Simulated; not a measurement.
The system is TiRh.

```
Rh Ti
1.0
     2.98800    0.00000    0.00000
     0.00000    2.98800    0.00000
     0.00000    0.00000    3.35000
Rh Ti
1 1
Direct
  0.00000 0.00000 0.00000
  0.50000 0.50000 0.50000
```

Base run:

```yaml
Program: an electronic-structure code
Functional: PBEsol
Potentials_or_basis: all-electron LAPW, scalar-relativistic
Cutoff: 263 eV
Density_cutoff: 1053 eV
Basis_error_allowed: 0.001 eV/atom
k_mesh: 9 × 9 × 8
Occupations: fermi-dirac, width 0.05 eV
Spin: no spin polarisation
```

Its results: pressure -6.7 GPa.

After a change of settings the same cell gave: pressure -2.3 GPa. Which change was it?
A. potentials or basis from all-electron LAPW, scalar-relativistic to all-electron LAPW, non-relativistic
B. potentials or basis from all-electron LAPW, scalar-relativistic to all-electron PAW datasets made for the crystal
C. k mesh from 9 × 9 × 8 to 7 × 7 × 6
D. potentials or basis from all-electron LAPW, scalar-relativistic to all-electron LAPW, inner shells corrected to Dirac's equation

A.

Caveats: relativity is left out, which matters for the heavier elements (some runs).

Not every run made on this cell is shown here.

Time and hardware: 7 timed runs behind this (inputs of 2 atoms) needed 17 to 47 s of wall time each (median 42 s), on one thread of various Intel Xeon processors. Launch command: `dft run input.yaml --threads 1 --pin off --max-ram 3072MiB --backend cpu --events-out ev --progress --plain --runs-dir out`. The hosts were shared with other jobs. The program was a development build.
